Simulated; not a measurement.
**Varying the input for NbC**

All trials start from this input:

```yaml
crystal:
  lattice:
    - [0.0, 2.2540454612, 2.2540454612]
    - [2.2540454612, 0.0, 2.2540454612]
    - [2.2540454612, 2.2540454612, 0.0]
  atoms:
    - { symbol: Nb, position: [0.0, 0.0, 0.0] }
    - { symbol: C, position: [0.5, 0.5, 0.5] }
basis:
  ecutwfc: 420
kpoints:
  mp_grid: { grid: [10, 10, 10] }
hamiltonian:
  xc: pbe
scf:
  occupations: { method: gaussian, width: 0.1 }
output:
  forces: true
  stress: true
  eigenvalues: true
```

Command:

```bash
dft run input.yaml --threads 1 --pin off --max-ram 1331MiB --backend cpu --events-out ev --progress --plain --runs-dir out
```

The run converges in 6 SCF iterations on 47 irreducible k-points: pressure -4.59 GPa, no gap.

The inputs are trials, many of them unsound on purpose. Their numbers show the effect of the settings and aren't properties of the material. Each trial's input is given as a difference from the reference's; energies are extrapolated to zero smearing where there is one, and pressure is positive in compression. Charged cells sit in a uniform background, and their pressures hang on that convention.

Trial 1:

```diff
 crystal:
   atoms:
-    - { symbol: Nb, position: [0.0, 0.0, 0.0] }
+    - { symbol: Nb, position: [0.0, 0.0, 0.0], spin: 1.0 }
-basis:
-  ecutwfc: 420
+basis: {}
 kpoints:
-  mp_grid: { grid: [10, 10, 10] }
+  mp_grid: { grid: [2, 2, 2], shift: [0.59, 0.33, 0.05] }
 hamiltonian:
-  xc: pbe
+  xc: pw92
+  dispersion: d3bj
 scf:
-  occupations: { method: gaussian, width: 0.1 }
+  occupations: { method: gaussian, width: "0.01 Ry" }
+  lower_state_search: "off"
+  n_extra_bands: 20
 output:
+  populations: true
+magnetization:
+  spin_polarized: true
+accuracy: high
```

What does the program give?

The run converges in 14 SCF iterations on 8 irreducible k-points: pressure -24.75 GPa, no gap, cell moment 0.00 μB. It warns that the dispersion damping is borrowed from another functional; that the count of filled bands differs between k-points; that the starting moments were lost; that the mesh lowers the symmetry.

Trial 2 (volume scaled):

```diff
 crystal:
   lattice:
-    - [0.0, 2.2540454612, 2.2540454612]
-    - [2.2540454612, 0.0, 2.2540454612]
-    - [2.2540454612, 2.2540454612, 0.0]
+    - [0.0, 2.3683651798, 2.3683651798]
+    - [2.3683651798, 0.0, 2.3683651798]
+    - [2.3683651798, 2.3683651798, 0.0]
+total_charge: 1
 basis:
-  ecutwfc: 420
+  ecutwfc: "36 Ry"
 kpoints:
-  mp_grid: { grid: [10, 10, 10] }
+  mp_grid: { grid: [4, 4, 4], shift: [0, 0, 0.5] }
 hamiltonian:
-  xc: pbe
+  xc: revpbe
+  hubbard: { sites: [{ species: Nb, l: d, u_eff: 1.1 }], projectors: atomic }
 scf:
-  occupations: { method: gaussian, width: 0.1 }
+  occupations: { method: gaussian, width: 0.071 }
+  mixing: { beta: 0.5, globalisation: backtrack }
+  max_iter: 30
+  convergence: { dr2_threshold: "1e-4 eV" }
```

What does the program give?

The run converges in 6 SCF iterations on 10 irreducible k-points: pressure -5.48 GPa (with the neutralising background of the charged cell), gap on the sampled k-points 0.80 eV (the reference is a metal, so it comes from the sampling or the changed settings). It warns that the SCF threshold is loose for the forces; that the SCF threshold is loose for the stress; that the mesh lowers the symmetry. Under a U the state reached may not be the lowest.

Trial 3:

```diff
 kpoints:
-  mp_grid: { grid: [10, 10, 10] }
+  mp_grid: { grid: [9, 3, 9] }
```

How does this run end?

The run converges in 6 SCF iterations on 50 irreducible k-points: energy 15.9 meV per atom above the reference, pressure -4.26 GPa, no gap. It warns that the mesh lowers the symmetry.

Trial 4:

```diff
-basis:
-  ecutwfc: 420
+basis: {}
 kpoints:
+  band_path: { path: [[0, 0, 0], [0.5, 0, 0], [0.5, 0.5, 0.5]], npoints: 8 }
 scf:
-  occupations: { method: gaussian, width: 0.1 }
+  occupations: { method: fermi_dirac, width: "100 K" }
```

What does the program give?

The run converges in 6 SCF iterations on 47 irreducible k-points: energy 0.25 meV per atom above the reference, pressure -4.59 GPa, no gap.

Trial 5:

```diff
 basis:
-  ecutwfc: 420
+  ecutwfc: 350
 hamiltonian:
-  xc: pbe
+  xc: pw92
+  hubbard: { sites: [{ species: Nb, l: p, u_eff: 3.0, u: 4.0 }] }
 scf:
-  occupations: { method: gaussian, width: 0.1 }
+  occupations: { method: methfessel_paxton, width: 0.011 }
+  mixing: { beta: 0.41 }
+  initial_density: { chi_scale: 0, normalization: atom }
+  max_iter: 50
+spin: 2
```

What does the program give?

The program refuses the input:

```text
Error: YAML parse error: error: line 25 column 1: unknown field `spin`, expected one of crystal, accuracy, basis, kpoints, hamiltonian, magnetization, projection, total_charge, correlation, batch, efield, external_charges, scf, relax, neb, saddle, md, ramp, phonons, dielectric, real_time, elastic, magnetic_configurations, gw, evaluate, workflow, output, checkpoint, execution
```

Next try, without the unknown key:

```diff
-spin: 2
```

The program refuses the input:

```text
Error: inconsistent input (hamiltonian.hubbard.sites[].u_eff, hamiltonian.hubbard.sites[].u, hamiltonian.hubbard.sites[].exx): hamiltonian.hubbard: set exactly one of `u_eff:` (Dudarev), `u:`/`j:` (Liechtenstein), or `exx:` (on-site exact exchange) on an entry
```

Next try, with these keys changed back:

```diff
 hamiltonian:
-  hubbard: { sites: [{ species: Nb, l: p, u_eff: 3.0, u: 4.0 }] }
```

The run converges in 10 SCF iterations on 47 irreducible k-points: pressure -16.25 GPa, no gap. It warns that the cutoff lies under the recommended one, 420 eV for these potentials.

Trial 6 (one atom moved):

```diff
 crystal:
   atoms:
-    - { symbol: C, position: [0.5, 0.5, 0.5] }
+    - { symbol: C, position: [0.4889088306, 0.5110911694, 0.5110911694] }
 kpoints:
-  mp_grid: { grid: [10, 10, 10] }
+  mp_grid: { grid: [2, 2, 2], shift: [0.5, 0.5, 0.5] }
+  band_path: { path: [VBM, CBM], npoints: 5 }
 hamiltonian:
+  dispersion: d3bj
 scf:
-  occupations: { method: gaussian, width: 0.1 }
+  occupations: { method: tetrahedron_uncorrected }
+  mixing: { preconditioner: none }
+  max_iter: 51
```

What does the program give?

The run converges in 7 SCF iterations on 3 irreducible k-points: pressure -6.44 GPa, largest force 0.644 eV/Å, no gap. It warns that the printed bands weren't solved further after the SCF; that the mesh lowers the symmetry.

Run times: 7 of the runs behind this (inputs of 2 atoms) took 2 to 18 s of wall time each (median 2.5 s), on one thread (processor not recorded). Among them: revPBE+U single point, 2 s; PBE single point (3 runs), 2.2 to 3.8 s each; PBE+D3(BJ) single point, 18 s. Each time covers all that its run computed. The program was a development build.
